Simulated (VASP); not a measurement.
GeAs:

```
As Ge
1.0
    -1.86660    1.86660    3.02904
     1.86660   -1.86660    3.02904
     1.86660    1.86660   -3.02904
As Ge
1 1
Cartesian
  0.0000 0.0000 2.5198
  0.0000 0.0000 6.0463
```

Measurements of this composition are mostly on another form, of space group No. 12.

| Quantity | Value |
| --- | --- |
| Program | VASP 6.6.1 |
| Task | single point |
| Functional | PBE |
| Potentials or basis | VASP PAW PBE potentials, release 64 (As, Ge_d) |
| Cutoff | 520 eV |
| k mesh | 10 × 10 × 10 |
| Occupations | fermi-dirac, width 0.05 eV |
| Spin | no spin polarisation |

On this cell: pressure 0.0 GPa; largest force 0.009 eV/Å; band gap on the k mesh none (metal or under the smearing width).

The same run follows on a disturbed copy (atoms moved at random, drawn with an rms of 0.05 Å):

```
As Ge
1.0
    -1.86660    1.86660    3.02904
     1.86660   -1.86660    3.02904
     1.86660    1.86660   -3.02904
As Ge
1 1
Cartesian
  -0.0427 0.0608 2.5396
  0.0136 0.0646 6.0488
```

Task: What changes?

Result: The energy (extrapolated to zero smearing) moves by +2.9 meV/atom; pressure -0.1 GPa; largest force 0.204 eV/Å; band gap on the k mesh none (metal or under the smearing width).

Forces on the atoms (eV/Å):
```
As   0.165  0.011 -0.119
Ge  -0.165 -0.011  0.119
```

Stress tensor (GPa, compression positive):
```
 0.35  0.04  0.46
 0.04  0.30  0.03
 0.46  0.03 -0.98
```

Time and hardware: of two timed runs behind this (PBE single point; inputs of 2 atoms), the shorter took 82 s of wall time and the longer 7.2 min, on one MPI rank of Intel Xeon Platinum 8375C (Ice Lake). Launch command: `mpirun -np 1 vasp_std > vasp.out`. The hosts were shared with other jobs.
